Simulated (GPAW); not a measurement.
Runs of GPAW 26.7.0 on GaN. Symmetry: F-43m, No. 216, cubic system. Conventional cell: a = 4.507 Å, b = 4.507 Å, c = 4.507 Å, α = 90.00°, β = 90.00°, γ = 90.00°. Ga (site symmetry -43m) is surrounded by 4 N at 1.95 Å. N (site symmetry -43m) is surrounded by 4 Ga at 1.95 Å. The cell is a database's computed one.

| task | level | potentials or basis | spin | cell | k mesh | cutoff (eV) | smearing | maxiter | band path | band points | spin axis theta (degrees) | spin axis phi (degrees) | mesh quality | gap on the mesh (eV) | pressure (GPa) | relaxed volume (Å³/atom) |
| --- | --- | --- | --- | --- | --- | --- | --- | --- | --- | --- | --- | --- | --- | --- | --- | --- |
| band structure | TASK | GPAW PAW data sets (gpaw-data 1.2.1), pw | SOC, no magnetisation | as given | 10 × 10 × 10 | 800 | fermi-dirac 0.05 eV | 150 | GXWKGLUWLK,UX | 60 | 90 | 45 | not flagged | 2.90 | 11.0 | - |
| single point | HSE03 | GPAW PAW data sets (gpaw-data 1.2.1), pw | off | as given | 5 × 5 × 5 | 600 | fermi-dirac 0.05 eV | 60 | - | - | - | - | coarse | 3.08 | - | - |
| relaxation of cell and atoms | PBEsol | PAW data sets generated in the run's folder for this functional, pw | off | relaxed | 10 × 10 × 10 | 800 | fermi-dirac 0.05 eV | 150 | - | - | - | - | not flagged | 1.59 | 0.2 | (c) |
| band structure | optPBE-vdW | GPAW PAW data sets (gpaw-data 1.2.1), pw | SOC, no magnetisation | as given | 10 × 10 × 10 | 800 | fermi-dirac 0.05 eV | 150 | GXWKGLUWLK,UX | 60 | 90 | 0 | not flagged | (a) | - | - |
| band structure | revPBE | the program's PAW data sets (release 1.2.1) made for this functional, pw | SOC, no magnetisation | as given | 10 × 10 × 10 | 800 | fermi-dirac 0.05 eV | 150 | GXWKGLUWLK,UX | 80 | 0 | 0 | not flagged | (d) | 15.7 | - |
| dielectric tensor | PBE | GPAW PAW data sets (gpaw-data 1.2.1), pw | off | as given | 8 × 8 × 8 | 600 | fermi-dirac 0.001 eV | 150 | - | - | - | - | not flagged | 1.80 | - | - |
| band structure | optB88-vdW | GPAW PAW data sets (gpaw-data 1.2.1), pw | SOC, no magnetisation | as given | 10 × 10 × 10 | 800 | fermi-dirac 0.05 eV | 150 | GXWKGLUWLK,UX | 80 | 90 | 45 | not flagged | 1.93 | - | - |
| relaxation of cell and atoms | PBEsol+D3 | PAW data sets generated in the run's folder for this functional, pw | off | relaxed | 10 × 10 × 10 | 800 | fermi-dirac 0.05 eV | 150 | - | - | - | - | not flagged | 1.67 | 0.1 | 11.66 |
| relaxation of cell and atoms | PBEsol+D4 | PAW data sets generated in the run's folder for this functional, pw | off | relaxed | 10 × 10 × 10 | 800 | fermi-dirac 0.05 eV | 150 | - | - | - | - | not flagged | 1.69 | 0.0 | 11.63 |
| band structure | PBE | GPAW PAW data sets (gpaw-data 1.2.1), pw | SOC, no magnetisation | as given | 10 × 10 × 10 | 800 | fermi-dirac 0.05 eV | 150 | GXWKGLUWLK,UX | 80 | 54.7 | 45 | not flagged | 1.83 | (b) | - |

Task: Estimate the missing entries.

Result: (a) 1.94; (b) 12.6; (c) 11.79; (d) 1.85.

Caveats: some runs use coarse meshes; the data sets keep Ga 3d, Li 1s and Be 1s frozen, and some such compounds lay over 1.5 % in volume off other programs (some runs); spin-orbit coupling was added after a scalar SCF, so levels and gaps hold it while energy, forces, pressure and moments don't (some runs); this program's spin-orbit splittings come out too wide for heavy elements (some runs); the PAW data sets were made with another functional, which shifts forces and pressure a little (some runs); the real-space grid changes only in steps as the cell moves (some runs); so large a pressure means that the cell lies far from this level's equilibrium, or that cutoff or potentials fall short (some runs); the long-wavelength limit can be off by a per cent or two (some runs).

A k mesh can miss the band edges, and rows without SOC leave out spin-orbit coupling on Ga.

Timing: 10 timed runs behind this (inputs of 2 atoms) took 20 s to 10 min of wall time each (median 40 s), on one thread of various Arm Neoverse and Intel Xeon processors. Of these: optPBE-vdW band structure, 20 s; optB88-vdW band structure, 22 s; revPBE band structure, 24 s; PBEsol cell relaxation, 40 s; TASK band structure, 61 s; HSE03 single point, 10 min. This isn't a like-for-like benchmark. The hosts were shared with other jobs.
